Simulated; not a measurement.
# What is wrong with this input? (Bi2Te3)

Intended: Bi2Te3, PBEsol, plane waves and PAW. The input:

```yaml
crystal:
  lattice:
    - [2.2085012539, 1.2750787934, 9.94667]
    - [-2.2085012539, 1.2750787934, 9.94667]
    - [0.0, -2.5501575869, 9.94667]
  atoms:
    - { symbol: Bi, position: [0.812, 0.812, 0.812] }
    - { symbol: Bi, position: [0.402, 0.402, 0.402] }
    - { symbol: Te, position: [0.611, 0.611, 0.611] }
    - { symbol: Te, position: [0.2, 0.2, 0.2] }
    - { symbol: Te, position: [0.0, 0.0, 0.0] }
basis:
  ecutwfc: 420
kpoints:
  mp_grid: { grid: [12, 12, 12] }
hamiltonian:
  xc: pbesol
scf:
  occupations: { method: gaussian, width: 0.1 }
output:
  forces: true
  stress: true
  eigenvalues: true
magnetization:
  spin_orbit: true
```

Command:

```bash
dft run input.yaml --threads 1 --pin off --max-ram 2560MiB --backend cpu --events-out ev --progress --plain --runs-dir out
```

From the log:

```text
Error: inconsistent input (magnetization.spin_orbit, magnetization.noncollinear): true requires noncollinear: true — spin–orbit coupling acts on 2-spinor wavefunctions; set both flags
```

Task: Name the fault and the cure.

Result: The fault is spin-orbit coupling without non-collinear spin. The coupling acts on two-component spinors. The cure is the spin-orbit key removed, as no coupling was intended (to keep it, non-collinear spin must be switched on).

Mended input, as a difference:

```diff
-magnetization:
-  spin_orbit: true
```

With the mended input the run converges and gives a largest force of 1.170 eV/Å, no gap.

Time of the mended run: 2.1 min on 1 thread of Intel(R) Xeon(R) Platinum 8488C (Sapphire Rapids), with other jobs on the host, peak memory 1.2 GiB.

This form isn't the usual stable structure of the compound.